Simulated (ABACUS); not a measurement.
# LuN (Fm-3m) in ABACUS: convergence with k mesh

Aim: find how far k mesh must go before the results for LuN settle, at PBE. This setting moves, with any that are tied to it; all else stays.

Program: ABACUS 3.10.1. These are calculated values, not measurements. Logs are shortened: lines on timing, memory, paths and dates and some standing lists are left out, and cuts for length are marked.

### 1 Starting point

Symmetry: Fm-3m, No. 225, cubic system. The conventional cell has a = 4.766 Å, b = 4.766 Å, c = 4.766 Å, α = 90.00°, β = 90.00°, γ = 90.00°. Lu (site symmetry m-3m) has 6 N at 2.38 Å as nearest neighbours. N (site symmetry m-3m) has 6 Lu at 2.38 Å as nearest neighbours.

### 2 With k mesh 1 × 1 × 1

The input, INPUT:

```
INPUT_PARAMETERS
suffix              LuN
calculation         scf
basis_type          pw
pseudo_dir          ./
symmetry            1
dft_functional      pbe
ecutwfc             100
pseudo_rcut         7
nspin               1
nbands              19
ks_solver           dav
smearing_method     fd
smearing_sigma      0.00734986
scf_thr             1e-08
scf_nmax            100
mixing_type         broyden
mixing_beta         0.7
cal_force           1
cal_stress          1
```

The input, STRU:

```
ATOMIC_SPECIES
Lu 174.9668 Lu.upf
N 14.0070 N.upf

LATTICE_CONSTANT
1.8897261246

LATTICE_VECTORS
0.0000000000 2.3830000000 2.3830000000
2.3830000000 0.0000000000 2.3830000000
2.3830000000 2.3830000000 0.0000000000

ATOMIC_POSITIONS
Direct

Lu
0.0
1
0.0000000000 0.0000000000 0.0000000000 1 1 1

N
0.0
1
0.5000000000 0.5000000000 0.5000000000 1 1 1
```

The input, KPT:

```
K_POINTS
0
Gamma
1 1 1 0 0 0
```

Potentials or basis: PseudoDojo NC SR 0.4.1 PBE standard, plane waves.

The run is started by

```bash
> OMP_NUM_THREADS=1 mpirun -np 4 abacus > log
```

Run time: 1.1 s. Hardware: 4 MPI ranks of Intel Xeon 6975P-C (Granite Rapids), shared host; peak memory 0.24 GiB.

Results:

```yaml
Free_energy: -6977.3949 eV
Pressure: 75.7 GPa
```

### 3 With k mesh 2 × 2 × 2

INPUT is that of step 2.

STRU is that of step 2.

The input, KPT:

```
K_POINTS
0
Gamma
2 2 2 0 0 0
```

Potentials or basis: PseudoDojo NC SR 0.4.1 PBE standard, plane waves.

The run is started by

```bash
> OMP_NUM_THREADS=1 mpirun -np 4 abacus > log
```

It took 1.3 s on 4 MPI ranks of Intel Xeon 6975P-C (Granite Rapids), shared host; peak memory 0.24 GiB.

What came out:

- Free energy: -6991.9583 eV
- Pressure: -0.8 GPa
- Band gap on the k mesh: none (metal or under the smearing width)

### 4 With k mesh 3 × 3 × 3

INPUT, as its differences from that of step 3:

```diff
@@ -20 +20,2 @@
 cal_stress          1
+kpar                4
```

STRU is that of step 3.

The input, KPT:

```
K_POINTS
0
Gamma
3 3 3 0 0 0
```

The run is started by

```bash
> OMP_NUM_THREADS=1 mpirun -np 4 abacus > log
```

Run time: 2 s. Hardware: 4 MPI ranks of Intel Xeon 6975P-C (Granite Rapids), shared host; peak memory 0.36 GiB.

Results:

```yaml
Free_energy: -6992.8724 eV
Pressure: 1.5 GPa
```

### 5 With k mesh 4 × 4 × 4

INPUT is that of step 4.

STRU is that of step 4.

The input, KPT:

```
K_POINTS
0
Gamma
4 4 4 0 0 0
```

The run is started by

```bash
> OMP_NUM_THREADS=1 mpirun -np 4 abacus > log
```

Run time: 2.8 s. Hardware: 4 MPI ranks of Intel Xeon 6975P-C (Granite Rapids), shared host; peak memory 0.36 GiB.

Results:

| Quantity | Value |
| --- | --- |
| Free energy | -6993.0648 eV |
| Pressure | -0.8 GPa |
| Band gap on the k mesh | none (metal or under the smearing width) |

### 6 With k mesh 6 × 6 × 6

INPUT is that of step 5.

STRU is that of step 5.

The input, KPT:

```
K_POINTS
0
Gamma
6 6 6 0 0 0
```

Potentials or basis: PseudoDojo NC SR 0.4.1 PBE standard, plane waves.

The run is started by

```bash
> OMP_NUM_THREADS=1 mpirun -np 4 abacus > log
```

Wall time 4.5 s (4 MPI ranks of Intel Xeon 6975P-C (Granite Rapids), shared host); peak memory 0.4 GiB.

Results (log left out):

| Property | Result |
| --- | --- |
| Free energy | -6993.1154 eV |
| Pressure | -0.8 GPa |
| Band gap on the k mesh | none (metal or under the smearing width) |

### 7 With k mesh 7 × 7 × 7

INPUT is that of step 6.

STRU is that of step 6.

The input, KPT:

```
K_POINTS
0
Gamma
7 7 7 0 0 0
```

The run is started by

```bash
> OMP_NUM_THREADS=1 mpirun -np 4 abacus > log
```

Run time: 5.8 s. Hardware: 4 MPI ranks of Intel Xeon 6975P-C (Granite Rapids), shared host; peak memory 0.36 GiB.

It converged, with:

```
Free energy            : -6993.1197 eV
Pressure               : -0.8 GPa
Band gap on the k mesh : none (metal or under the smearing width)
```

### 8 With k mesh 8 × 8 × 8

INPUT is that of step 7.

STRU is that of step 7.

The input, KPT:

```
K_POINTS
0
Gamma
8 8 8 0 0 0
```

The run is started by

```bash
> OMP_NUM_THREADS=1 mpirun -np 4 abacus > log
```

Wall time 7.5 s (4 MPI ranks of Intel Xeon 6975P-C (Granite Rapids), shared host); peak memory 0.4 GiB.

Results (log left out):

```
Free energy            : -6993.1220 eV
Pressure               : -0.8 GPa
Band gap on the k mesh : none (metal or under the smearing width)
```

### 9 With k mesh 10 × 10 × 10

INPUT is that of step 8.

STRU is that of step 8.

The input, KPT:

```
K_POINTS
0
Gamma
10 10 10 0 0 0
```

Potentials or basis: PseudoDojo NC SR 0.4.1 PBE standard, plane waves.

The run is started by

```bash
> OMP_NUM_THREADS=1 mpirun -np 4 abacus > log
```

It took 11 s on 4 MPI ranks of Intel Xeon 6975P-C (Granite Rapids), shared host; peak memory 0.4 GiB.

The run converged. Its results:

```
Free energy            : -6993.1234 eV
Pressure               : -0.8 GPa
Band gap on the k mesh : none (metal or under the smearing width)
```

### 10 With k mesh 12 × 12 × 12

INPUT is that of step 9.

STRU is that of step 9.

The input, KPT:

```
K_POINTS
0
Gamma
12 12 12 0 0 0
```

Potentials or basis: PseudoDojo NC SR 0.4.1 PBE standard, plane waves.

The run is started by

```bash
> OMP_NUM_THREADS=1 mpirun -np 4 abacus > log
```

running log:

```text
ABACUS v3.10.1

               Atomic-orbital Based Ab-initio Computation at UStc

 ------------------------------------------------------------------------------------

 READING GENERAL INFORMATION
                           global_out_dir = OUT.LuN/
                           global_in_card = INPUT
                               pseudo_dir = ./
                              orbital_dir =
                                    DSIZE = 4
                                    GSIZE = 1

 READING UNITCELL INFORMATION
                                    ntype = 2
                  lattice constant (Bohr) = 1.88973
              lattice constant (Angstrom) = 1

 READING ATOM TYPE 1
                               atom label = Lu
                      L=0, number of zeta = 1
                      L=1, number of zeta = 1
                      L=2, number of zeta = 1
             number of atom for this type = 1

 READING ATOM TYPE 2
                               atom label = N
                      L=0, number of zeta = 1
                      L=1, number of zeta = 1
                      L=2, number of zeta = 1
             number of atom for this type = 1

                        TOTAL ATOM NUMBER = 2
DIRECT COORDINATES
    atom                   x                   y                   z     mag                  vx                  vy                  vz
taud_Lu1            0.0000000000        0.0000000000        0.0000000000  0.0000        0.0000000000        0.0000000000        0.0000000000
taud_N1            0.5000000000        0.5000000000        0.5000000000  0.0000        0.0000000000        0.0000000000        0.0000000000

[... 238 lines left out ...]
     Energy           Rydberg                 eV
----------------------------------------------------------
 E_KohnSham     -513.6195994991      -6988.1531576657
 E_Harris       -520.7424329606      -7085.0642786471
 E_Fermi        1.3055272400         17.7626093581
----------------------------------------------------------
[... 99 lines left out ...]
 Density error is 4.19534158865e-09
                          Error Threshold = 1.28085213722e-10
----------------------------------------------------------
     Energy           Rydberg                 eV
----------------------------------------------------------
 E_KohnSham     -513.9849224759      -6993.1236317611
 E_KS(sigma->0) -513.9848355918      -6993.1224496423
 E_Harris       -513.9844268057      -6993.1168878216
 E_band         13.4805061245        183.4116952175
 E_one_elec     -224.6251152564      -3056.1814813939
 E_Hartree      152.2896125114       2072.0064763666
 E_xc           -80.5081647054       -1095.3697755162
 E_Ewald        -361.1410812573      -4913.5764869800
 E_entropy(-TS) -0.0001737682        -0.0023642376
 E_descf        0.0000000000         0.0000000000
 E_exx          0.0000000000         0.0000000000
 E_Fermi        1.3027827440         17.7252685749
----------------------------------------------------------

 charge density convergence is achieved
 final etot is -6993.1236318 eV
 EFERMI = 17.725268575 eV

 STATE ENERGY(eV) AND OCCUPATIONS    NSPIN == 1
 1/18 kpoint (Cartesian) = 0.0000 0.0000 0.0000 (3119 pws)
       1       -37.0079     0.00115741
       2       -7.42908     0.00115741
       3       -7.42908     0.00115741
       4       -7.42908     0.00115741
       5        3.70081     0.00115741
       6        14.1894     0.00115741
[... 104 lines left out ...]
       6        12.6724     0.00925926
[... 11 lines left out ...]
      18        24.1952    7.38283e-31
      19        24.7734    2.27564e-33

[... levels at 12 further k points ...]

------------------------------------------------------------------------------------------
 TOTAL-FORCE (eV/Angstrom)
------------------------------------------------------------------------------------------
                       Lu1         0.0000000000         0.0000000000         0.0000000000
                        N1         0.0000000000         0.0000000000         0.0000000000
------------------------------------------------------------------------------------------

----------------------------------------------------------------
 TOTAL-STRESS (KBAR)
----------------------------------------------------------------
        -8.1063364155         0.0000000000         0.0000000000
         0.0000000000        -8.1063364155        -0.0000000000
         0.0000000000        -0.0000000000        -8.1063364155
----------------------------------------------------------------
 TOTAL-PRESSURE: -8.106336 KBAR

 --------------------------------------------
 !FINAL_ETOT_IS -6993.1236317611364939 eV
 --------------------------------------------
```

Wall time 18 s (4 MPI ranks of Intel Xeon 6975P-C (Granite Rapids), shared host); peak memory 0.44 GiB.

What came out:

```yaml
Free_energy: -6993.1236 eV
Pressure: -0.8 GPa
Band_gap_on_the_k_mesh: none (metal or under the smearing width)
```

### 11 Summary

| k mesh | energy less the tightest run, at zero smearing (meV/atom) | pressure (GPa) | SCF cycles | CPU time (s) |
| --- | --- | --- | --- | --- |
| 1 × 1 × 1 | 7950.73 | 75.68 | 21 | 4.1 |
| 2 × 2 × 2 | 607.75 | -0.78 | 11 | 4.9 |
| 3 × 3 × 3 | 131.09 | 1.49 | 11 | 7.7 |
| 4 × 4 × 4 | 32.10 | -0.83 | 10 | 11 |
| 6 × 6 × 6 | 4.65 | -0.81 | 10 | 17 |
| 7 × 7 × 7 | 2.46 | -0.79 | 10 | 23 |
| 8 × 8 × 8 | 0.99 | -0.80 | 10 | 29 |
| 10 × 10 × 10 | 0.23 | -0.81 | 10 | 45 |
| 12 × 12 × 12 | 0.00 | -0.81 | 10 | 70 |

Against the tightest run, the energy stays within 1 meV/atom from 8 × 8 × 8 on; the pressure stays within 0.1 GPa from 4 × 4 × 4 on. Meshes of other sizes hit other points, so gaps and Fermi surfaces needn't settle smoothly. The tightest run that finished is the yardstick and may itself not be fully converged.
